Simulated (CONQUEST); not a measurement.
AlN:

```
CELL_PARAMETERS angstrom
3.08863 0.00000 0.00000
0.00000 3.08863 0.00000
0.00000 0.00000 4.36799
ATOMIC_POSITIONS crystal
Al 0.00000 0.00000 0.00000
Al 0.50000 0.50000 0.50000
N 0.00000 0.50000 0.75000
N 0.50000 0.00000 0.25000
```

Measurements of this composition are mostly on another form, of space group No. 186.

Program: CONQUEST 1.3. Alike in all runs: task single point; level PBE; no spin polarisation; cell as given; smearing fermi-dirac 0.05 eV.

Question: Order these runs on this cell by their band gap on the k mesh, lowest first.
A. potentials or basis PseudoDojo NC PBE, SZP, grid cutoff 150 Ha; k mesh 5 × 5 × 4
B. potentials or basis PseudoDojo NC PBE, SZ, grid cutoff 150 Ha; k mesh 9 × 9 × 6
C. potentials or basis PseudoDojo NC PBE, DZ, grid cutoff 150 Ha; k mesh 9 × 9 × 6

Answer: A (3.32 eV), C (3.62 eV), B (3.99 eV).

Caveats: the atomic basis is small; the basis of atomic orbitals isn't converged, which shifts pressures, moduli and gaps; the run breaks the cell's symmetry a little; an odd mesh through Γ misses points on the zone boundary, where band edges often lie (some runs); the box holds several primitive cells, so bands are folded and the points are those of the box's own zone (some runs).

Run times: 3 timed runs behind this (PBE single point) took 14 to 43 s of wall time each, on one thread of AMD EPYC 9R45 (Zen 5) or Intel Xeon Platinum 8488C (Sapphire Rapids). Launch command: `Conquest`. The hosts were shared with other jobs.
